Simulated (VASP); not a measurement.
Runs of VASP 6.6.1 on Cu2RhO2. All rows change the cell; the cell of one of them follows. The cell holds a slab with vacuum, 5 atoms: a = 3.075 Å, b = 3.075 Å, c = 20.722 Å, α = 90.00°, β = 90.00°, γ = 120.00°. 

```tsv
task	level	cell	smearing	dipole correction	atoms held fixed (from 0)	gap on the mesh (eV)	largest force (eV/Å)
work function	PBE	the (0 0 1) slab of CuRhO2, cut from the database cell, not relaxed	gaussian 0.05 eV	yes	-	none	0.70
atomic charges	PBE	the (0 0 1) slab of CuRhO2, cut from the database cell, not relaxed; atoms moved at random, drawn with an rms of 0.1 Å	gaussian 0.05 eV	-	-	none	3.84
single point	PBE	the (0 0 1) slab of CuRhO2, cut from the database cell, not relaxed	fermi-dirac 0.05 eV	yes	-	none	(a)
relaxation of the atoms	PBE+D3	atoms relaxed from: the (0 0 1) slab of CuRhO2, cut from the database cell, not relaxed	gaussian 0.05 eV	yes	[0, 2]	none	-
```

Alike in all rows: potentials or basis VASP PAW PBE potentials, release 64 (Cu, O, Rh_pv); no spin polarisation; k mesh 10 × 10 × 1; cutoff (eV) 520.

Fill in the values left out.

(a) 0.69.

Caveats: an odd number of electrons without spin polarisation forces a metal; a magnetic or distorted state may lie lower; the run has no spin polarisation; semilocal functionals often make such compounds metallic where correlation or magnetic order opens a gap, which also shifts bond lengths.

A k mesh can miss the band edges, and the runs leave out spin-orbit coupling on Rh.

A gap of «none» marks a metal or a gap under the smearing width.

Run times: 4 timed runs behind this took 50 s to 5.7 min of wall time each, on one MPI rank of Intel Xeon 6975P-C (Granite Rapids). Among them: PBE single point, 64 s; PBE+D3 relaxation, 5.7 min. Launch command: `mpirun -np 1 vasp_std > vasp.out`. This isn't a like-for-like benchmark. The hosts were shared with other jobs, which can slow a run.
